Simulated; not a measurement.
# Mg (P6_3/mmc): settings compared, part 2 of 2

The steps go on from the part before.

### 3 Relaxation of cell and atoms, PBEsol+D3(BJ)

File input.yaml:

```yaml
crystal:
  lattice:
    - [3.2093, 0.0, 0.0]
    - [-1.60465, 2.7793353284, 0.0]
    - [0.0, 0.0, 5.2103]
  atoms:
    - { symbol: Mg, position: [0.6666666667, 0.3333333333, 0.75] }
    - { symbol: Mg, position: [0.3333333333, 0.6666666667, 0.25] }
hamiltonian:
  xc: pbesol
  pseudopotentials: { kind: paw }
  dispersion: d3bj
kpoints:
  mp_grid: { grid: [10, 10, 5] }
scf:
  occupations: { method: fermi_dirac, width: 0.05 }
output:
  forces: true
  stress: true
relax:
  f_tol: 0.01
  max_steps: 40
  cell: { stress_tol: 0.05 }
```

Potentials or basis: built-in PAW.

On the command line:

```bash
$ dft run input.yaml --threads 2 --pin off --max-ram 5632MiB --backend cpu --events-out ev --progress --plain --runs-dir out
```

The program printed:

```text
Warning: RAYON_NUM_THREADS=2 ignored (pool sized by the plan → 2); use --threads N
Engine: dft, x86_64-unknown-linux-gnu
Pseudopotentials: kind: paw
Pseudopotential: Mg, paw, valence charge 10, recommended cutoff 420 eV (normal), Mg.paw
Functional definition: PBEsol
  exchange = pbesol_x
  correlation = pbesol_c
Crystal: 2 atoms, lattice volume = 46.474 Å³
Basis set: ecut = 420 eV, 941 PW (Γ), exchange–correlation on 48×48×72 points (8 copies of the dense FFT grid, shifted against one another)
Bands: 14, of which v1, the nominal top of the filled ones, is band 10 counted from 1 (9 counted from 0)
Symmetry: 24 space group operations
Space group: P63/mmc (ITA 194), of the structure as read, at distance tolerance 3.6e-5 Å
k-points: 42 of 500
Non-local potential: Mg, projectors of the file, l = 0: 3, l = 1: 2, l = 2: 1
PAW form: soft (Blöchl's): semilocal exchange-correlation on the pseudo side does not see the compensation charge
PAW frozen core: Mg, regenerated for the run's functional, and the local potential with it (the file was generated under x = pbe(κ = 0.804, μ = 0.2195149727645171), c = pbe(β = 0.06672455060314922))
PAW one-centre angular grid: Mg, 110 points (default); XC on 64 Gauss nodes
Initial density: superposition of atomic densities (neutral atoms: chi_scale 0, normalization atom), corrected by the library's trained network
Initial wavefunctions: pseudopotential atomic-orbital guess
Functional: x = pbesol(κ = 0.804, μ = 0.12345679012345678), c = pbesol(β = 0.046)
SCF iter   1: F=—  HF=-3824.609552 eV  |F-HF|=—  |Δ(HF+E_count)|=         —  Δρ=1.86e-3  dr2=6.76e-4  ethr=1.77e-3  ⟨swp⟩=5.6  Hψ=3045  notcnv=0
preconditioner: auto → none  [metal: Δε(μ)=0.061 eV  Ē_g=6.859 eV  σ=0.050 eV  W_gap=0.29  n_scr=8 (ndim 8)  ℏωp=10.9 eV  f_vac=0.000  D(μ)=1.55/eV (n_scr^D=10)  sad-step TF]
SCF iter   2: F=—  HF=-3824.608298 eV  |F-HF|=—  |Δ(HF+E_count)|=   1.25e-3  Δρ=8.26e-4  dr2=1.59e-4  ethr=3.38e-6  ⟨swp⟩=2.1  Hψ=1331  notcnv=0
SCF iter   3: F=—  HF=-3824.608227 eV  |F-HF|=—  |Δ(HF+E_count)|=   7.13e-5  Δρ=1.26e-4  dr2=5.24e-6  ethr=7.93e-7  ⟨swp⟩=2.0  Hψ=1005  notcnv=0
SCF iter   4: F=—  HF=-3824.608235 eV  |F-HF|=—  |Δ(HF+E_count)|=   8.15e-6  Δρ=7.30e-5  dr2=1.05e-6  ethr=2.62e-8  ⟨swp⟩=2.0  Hψ=1012  notcnv=0
SCF iter   5: F=—  HF=-3824.608234 eV  |F-HF|=—  |Δ(HF+E_count)|=   9.99e-7  Δρ=2.73e-5  dr2=1.48e-7  ethr=5.27e-9  ⟨swp⟩=2.0  Hψ=924  notcnv=0
SCF iter   6: F=-3824.608234 eV  HF=-3824.608234 eV  |F-HF|=2.92e-9  |Δ(HF+E_count)|=   1.55e-7  Δρ=2.92e-6  dr2=1.77e-9  ethr=5.00e-10  ⟨swp⟩=4.0  Hψ=1691  notcnv=0
SCF 1 converged in 6 iterations: F = -3824.608234 eV  dr2 = 1.77e-9
relax step   1: F+E_penalty+E_count = -3824.60823393 eV  Δ(F+E_penalty+E_count) = +0.000e0 eV  max|allowed force component| = 1.850e-17 eV/Å  Δτ_max = 0.0000 Å  P = -2.906 GPa  Ω = 46.474 Å³  (6 SCF iters, dr2 threshold 1.00e-7 eV, accepted)
Crystal: 2 atoms, lattice volume = 43.474 Å³
[... 41 lines left out ...]
SCF iter   4: F=-3824.648271 eV  HF=-3824.648271 eV  |F-HF|=1.82e-12  |Δ(HF+E_count)|=  7.15e-10  Δρ=6.59e-8  dr2=1.04e-12  ethr=1.00e-12  ⟨swp⟩=5.9  Hψ=2538  notcnv=0
SCF 6 converged in 4 iterations: F = -3824.648271 eV  dr2 = 1.04e-12
relax step   6: F+E_penalty+E_count = -3824.64827070 eV  Δ(F+E_penalty+E_count) = +6.798e-5 eV  max|allowed force component| = 3.701e-17 eV/Å  Δτ_max = 0.0000 Å  P = -0.006 GPa  Ω = 42.823 Å³  stress off target by 2.69e-2 GPa  SCF on the basis re-selected at this cell (its energy is not comparable with the rows above)  (4 SCF iters)
basis re-selected at this cell: Δ(F+E_penalty+E_count) = +6.798e-5 eV, ΔP = +0.001 GPa vs the last step (what re-selecting the basis moved, of the pressure what is left beyond the Pulay correction that the steps carried, after the strain that the cell walked since its last selection, with what the two solves' SCF thresholds leave and, on support functions, any second-order correction that the steps lacked; it is no measure of the basis error at this ecutwfc). This SCF's stress stands 2.69e-2 GPa from its target on what of the cell is left free (relax.cell.stress_tol is 5.00e-2 GPa) and its largest allowed force component is 3.70e-17 eV/Å (relax.f_tol is 1.00e-2 eV/Å): within both
SCF converged after 4 iterations
Free energy (F): -3824.648271 eV
Harris-Foulkes:  -3824.648271 eV  (|F-HF|=1.82e-12)
Internal energy: -3824.640442 eV  (E = F + TS)
E sigma→0 (E₀):  -3824.644356 eV
Entropy (-TS):   -0.007829 eV (-3.914 meV/atom)
Fermi energy:    6.246194 eV
--- Per-component energies (eV) ---
  E_band       = -699.527592
  E_kinetic    = 150.674075
  E_local      = -3185.730615  (includes V_loc(G=0)·N_el)
  E_nonlocal   = 192.746200
  E_hartree    = 1134.772723
  E_xc         = -56.808290
  E_vxc        = -73.668136  (∫ρ·V_xc dr)
  E_paw        = -562.234077  (= ΣΔE_a)
  E_vpaw       = -53.094529  (= ΣTr[D̂ρ^β])
  E_aug_tail   = -0.000004  (compensation charges beyond the density's cutoff)
  E_ewald      = -1497.615738
  E_disp       = -0.562441  (pairwise vdW)
  E_core_change = 0.117725  (= ΣΔE_core)
  E_smearing   = -0.007829  (= −TS)
  E_closure    = -0.000000  (closes the sum)
  Σ components = -3824.648271   (vs F -3824.648271, Δ=0.00e0)
--- Forces (eV/Å), atoms counted from 1 ---
  atom   1  Mg     0.00000000     0.00000000     0.00000000
  atom   2  Mg     0.00000000    -0.00000000     0.00000000
  max |Σ_I F_I| component: 4.63e-18 eV/Å
--- Stress (GPa, compression-positive) ---
        0.004866       0.000000       0.000000
       -0.000000       0.004866       0.000000
        0.000000       0.000000      -0.026862
  P = ⅓ Tr σ = -0.0057 GPa (-0.057 kbar)
--- Relaxed structure (5 steps of the walk, 5 accepted, 1 SCFs on fresh bases) ---
  F+E_penalty+E_count = -3824.64827070 eV   max|allowed force component| = 3.701e-17 eV/Å   (the final SCF, on the basis selected at the relaxed cell)
  cell:  # Å, volume = 42.8228 Å³
    - [3.094333929816873, 0.0, 0.0]
    - [-1.5471669649084365, 2.6797717910135463, 0.0]
    - [0.0, 0.0, 5.164287321742519]
  atoms:
    - { symbol: Mg, position: [0.6666666666666665, 0.3333333333333333, 0.7499999999999999] }
    - { symbol: Mg, position: [0.3333333333333333, 0.6666666666666666, 0.24999999999999997] }
```

Run time: 5.2 s. Hardware: 2 threads of Intel Xeon at 2.70GHz, shared host; peak memory 0.33 GiB.

Results:

```yaml
Free_energy: -3824.6483 eV
Relaxed_volume: 21.41 Å³/atom
Relaxed_cell: a = 3.094 Å, b = 3.094 Å, c = 5.164 Å, α = 90.00°, β = 90.00°, γ = 120.00°
Space_group_after_relaxing_to_0.05_Å: P6_3/mmc (No. 194)
Energy_gained_by_relaxing: 20.0 meV/atom
Ionic_steps: 6
Pressure_after_relaxing: 0.0 GPa
```

The path:
```
step  energy change (eV)  largest force (eV/Å)  volume (Å³)
   1              0.0000                0.0000        46.47
   2             -0.0372                0.0000        43.47
   3             -0.0399                0.0000        42.57
   4             -0.0401                0.0000        42.81
   5             -0.0401                0.0000        42.82
   6             -0.0400                0.0000        42.82
```

Final structure:
```
Mg
1.0
     3.09433    0.00000    0.00000
    -1.54717    2.67977    0.00000
     0.00000    0.00000    5.16429
Mg
2
Direct
  0.66667 0.33333 0.75000
  0.33333 0.66667 0.25000
```

Caveat: the plane-wave basis is chosen anew once the cell has moved, so the energies of steps on either side of that aren't comparable; the PAW data sets come from PBE, with cores solved anew for the run's functional, which leaves a small shift of forces and pressure.

### 4 Relaxation of cell and atoms, PBEsol+D4

input.yaml: that of step 3 with these lines changed.

```diff
@@ -11,3 +11,3 @@
   pseudopotentials: { kind: paw }
-  dispersion: d3bj
+  dispersion: d4
 kpoints:
```

On the command line:

```bash
$ dft run input.yaml --threads 2 --pin off --max-ram 5632MiB --backend cpu --events-out ev --progress --plain --runs-dir out
```

It took 12 s on 2 threads of Intel Xeon at 2.70GHz, shared host; peak memory 0.33 GiB.

The run converged. Its results:

```yaml
Free_energy: -3824.2823 eV
Relaxed_volume: 23.23 Å³/atom
Relaxed_cell: a = 3.174 Å, b = 3.174 Å, c = 5.326 Å, α = 90.00°, β = 90.00°, γ = 120.00°
Space_group_after_relaxing_to_0.05_Å: P6_3/mmc (No. 194)
Energy_gained_by_relaxing: 2.7 meV/atom
Ionic_steps: 7
Pressure_after_relaxing: 0.0 GPa
```

The path:
```tsv
step	energy change (eV)	largest force (eV/Å)	volume (Å³)
1	0.0000	0.0000	46.47
2	-0.0002	0.0000	46.55
3	-0.0010	0.0000	46.54
4	-0.0018	0.0000	46.54
5	-0.0053	0.0000	46.47
6	-0.0055	0.0000	46.46
7	-0.0055	0.0000	46.46
```

Final structure:
```cif
data_structure
_symmetry_space_group_name_H-M 'P 1'
_symmetry_Int_Tables_number 1
_cell_length_a 3.1738
_cell_length_b 3.1738
_cell_length_c 5.3257
_cell_angle_alpha 90.000
_cell_angle_beta 90.000
_cell_angle_gamma 120.000
_cell_volume 46.46
loop_
_atom_site_label
_atom_site_type_symbol
_atom_site_fract_x
_atom_site_fract_y
_atom_site_fract_z
_atom_site_occupancy
Mg1 Mg 0.66667 0.33333 0.75000 1
Mg2 Mg 0.33333 0.66667 0.25000 1
```

Caveat: the plane-wave basis is chosen anew once the cell has moved, so the energies of steps on either side of that aren't comparable; the PAW data sets come from PBE, with cores solved anew for the run's functional, which leaves a small shift of forces and pressure.

### 5 Relaxation of cell and atoms, RPBE+D3(BJ)

input.yaml: that of step 4 with these lines changed.

```diff
@@ -9,5 +9,5 @@
 hamiltonian:
-  xc: pbesol
+  xc: rpbe
   pseudopotentials: { kind: paw }
-  dispersion: d4
+  dispersion: d3bj
 kpoints:
```

On the command line:

```bash
$ dft run input.yaml --threads 2 --pin off --max-ram 5632MiB --backend cpu --events-out ev --progress --plain --runs-dir out
```

It took 6.5 s on 2 threads of Intel Xeon at 2.70GHz, shared host; peak memory 0.33 GiB.

The run converged. Its results:

```yaml
Free_energy: -3856.4265 eV
Relaxed_volume: 16.81 Å³/atom
Relaxed_cell: a = 2.876 Å, b = 2.876 Å, c = 4.692 Å, α = 90.00°, β = 90.00°, γ = 120.00°
Space_group_after_relaxing_to_0.05_Å: P6_3/mmc (No. 194)
Energy_gained_by_relaxing: 344.7 meV/atom
Ionic_steps: 7
Pressure_after_relaxing: 0.0 GPa
```

The path:
| step | energy change (eV) | largest force (eV/Å) | volume (Å³) |
| --- | --- | --- | --- |
| 1 | 0.0000 | 0.0000 | 46.47 |
| 2 | -0.4573 | 0.0000 | 40.19 |
| 3 | -0.6853 | 0.0000 | 34.43 |
| 4 | -0.6898 | 0.0000 | 33.40 |
| 5 | -0.6901 | 0.0000 | 33.62 |
| 6 | -0.6901 | 0.0000 | 33.61 |
| 7 | -0.6893 | 0.0000 | 33.61 |

Final structure:
```
Mg
1.0
     2.87613    0.00000    0.00000
    -1.43807    2.49080    0.00000
     0.00000    0.00000    4.69200
Mg
2
Direct
  0.66667 0.33333 0.75000
  0.33333 0.66667 0.25000
```

Caveat: the volume moved by over 15 %; the plane-wave basis is chosen anew once the cell has moved, so the energies of steps on either side of that aren't comparable; the volume moved by -28 % from the deposited cell, more than functionals usually miss; the PAW data sets come from PBE, with cores solved anew for the run's functional, which leaves a small shift of forces and pressure.

### 6 Single point, r2SCAN0

input.yaml: that of step 5 with these lines changed.

```diff
@@ -9,7 +9,6 @@
 hamiltonian:
-  xc: rpbe
+  xc: r2scan0
   pseudopotentials: { kind: paw }
-  dispersion: d3bj
 kpoints:
-  mp_grid: { grid: [10, 10, 5] }
+  mp_grid: { grid: [5, 5, 3] }
 scf:
@@ -19,5 +18,2 @@
   stress: true
-relax:
-  f_tol: 0.01
-  max_steps: 40
-  cell: { stress_tol: 0.05 }
+  eigenvalues: true
```

Potentials or basis: built-in PAW.

On the command line:

```bash
$ dft run input.yaml --threads 2 --pin off --max-ram 5632MiB --backend cpu --events-out ev --progress --plain --runs-dir out
```

Run time: 15 s. Hardware: 2 threads of Intel Xeon at 2.70GHz, shared host; peak memory 0.67 GiB.

It converged, with:

| Property | Result |
| --- | --- |
| Free energy | -3852.4468 eV |
| Pressure | -0.9 GPa |
| Band gap on the k mesh | none (metal or under the smearing width) |

Stress tensor (GPa, compression positive):
```
-1.15  0.00  0.00
 0.00 -1.15  0.00
 0.00  0.00 -0.28
```

Levels at points of the mesh, in eV from the Fermi level:
```tsv
k point	band 6	band 7	band 8	band 9	band 10	band 11	band 12	band 13	band 14
(0.00, 0.00, 0.00)	-47.45	-47.44	-47.44	-8.35	-2.17	-1.43	12.75	12.75	12.90
```

Caveat: the k mesh is coarse (spacing up to 0.45 Å⁻¹), so the values aren't converged, least of all with exact exchange; the PAW data sets come from PBE, with cores solved anew for the run's functional, which leaves a small shift of forces and pressure; the thresholds are loose for stress.

### 7 The runs side by side

| task | level | cell | k mesh | cutoff (eV) | mesh quality | gap on the mesh (eV) | pressure (GPa) | relaxed volume (Å³/atom) |
| --- | --- | --- | --- | --- | --- | --- | --- | --- |
| single point | B3LYP | as given | 5 × 5 × 3 | 420 | coarse | none | -0.3 | - |
| relaxation of cell and atoms | PBEsol+D3(BJ) | relaxed | 10 × 10 × 5 | 420 | not flagged | - | 0.0 | 21.41 |
| relaxation of cell and atoms | PBEsol+D4 | relaxed | 10 × 10 × 5 | 420 | not flagged | - | 0.0 | 23.23 |
| relaxation of cell and atoms | RPBE+D3(BJ) | relaxed | 10 × 10 × 5 | 420 | not flagged | - | 0.0 | 16.81 |
| single point | r2SCAN0 | as given | 5 × 5 × 3 | 500 | coarse | none | -0.9 | - |

Alike in all rows: potentials or basis built-in PAW; no spin polarisation; smearing fermi-dirac 0.05 eV.

Caveats: some runs use coarse meshes; the PAW data sets come from PBE, with cores solved anew for the run's functional, which leaves a small shift of forces and pressure; the plane-wave basis is chosen anew once the cell has moved, so the energies of steps on either side of that aren't comparable (some runs); the thresholds are loose for stress (some runs); the volume moved by over 15 % (some runs); the volume moved by -28 % from the deposited cell, more than functionals usually miss (some runs).

Total energies depend on the potentials used, so only differences within one code and one set of settings carry meaning.
